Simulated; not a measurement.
The system is CrSe2.

```
Se Cr
1.0
     3.52807    0.00000    0.00000
    -1.76403    3.05539    0.00000
     0.00000    0.00000    5.77303
Se Cr
2 1
Direct
  0.33333 0.66667 0.24715
  0.66667 0.33333 0.75285
  0.00000 0.00000 0.00000
```

The cell comes from a database or a generator and needn't be the stable form of this composition.

| Quantity | Value |
| --- | --- |
| Program | unnamed code |
| Task | relaxation of cell and atoms |
| Functional | LDA |
| Potentials or basis | built-in PAW |
| Cutoff | 420 eV (not typed: the program's choice for these potentials) |
| k mesh | 9 × 9 × 5 |
| Occupations | fermi-dirac, width 0.05 eV |
| Spin | collinear spin, ferromagnetic start |
| Starting moments | [0.0, 0.0, 3.0] μB |

At the start: volume 20.74 Å³/atom.

Task: How do energy, volume and symmetry change on relaxing?

Result: It ends after 7 steps and the volume is 18.31 Å³/atom (-11.7 %); space group P-3m1 (No. 164, to 0.05 Å); moment 2.10 μB per cell.

The path:
```tsv
step	energy change (eV)	largest force (eV/Å)	volume (Å³)
1	0.0000	0.3463	62.23
2	-0.1331	0.3347	53.76
3	-0.1443	0.0913	55.44
4	-0.1468	0.0059	55.06
5	-0.1472	0.0089	54.90
6	-0.1472	0.0015	54.92
7	-0.1453	0.0015	54.92
```

Final structure:
```cif
data_structure
_symmetry_space_group_name_H-M 'P 1'
_symmetry_Int_Tables_number 1
_cell_length_a 3.3968
_cell_length_b 3.3968
_cell_length_c 5.4964
_cell_angle_alpha 90.000
_cell_angle_beta 90.000
_cell_angle_gamma 120.000
_cell_volume 54.92
loop_
_atom_site_label
_atom_site_type_symbol
_atom_site_fract_x
_atom_site_fract_y
_atom_site_fract_z
_atom_site_occupancy
Se1 Se 0.33333 0.66667 0.26034 1
Se2 Se 0.66667 0.33333 0.73966 1
Cr1 Cr 0.00000 0.00000 0.00000 1
```

Caveat: the plane-wave basis is chosen anew once the cell has moved, so the energies of steps on either side of that aren't comparable; a cell with one magnetic atom can't hold antiferromagnetic order, which such compounds often take; the PAW data sets come from PBE, with cores solved anew for the run's functional, which leaves a small shift of forces and pressure.

Run time: the LDA cell relaxation behind this (3 atoms in its input) needed 35 s of wall time on 2 threads of Intel Xeon Platinum 8488C (Sapphire Rapids), with a peak memory of 0.57 GiB. Launch command: `dft run input.yaml --threads 2 --pin off --max-ram 5632MiB --backend cpu --events-out ev --progress --plain --runs-dir out`. The host was shared, and the program was a development build.
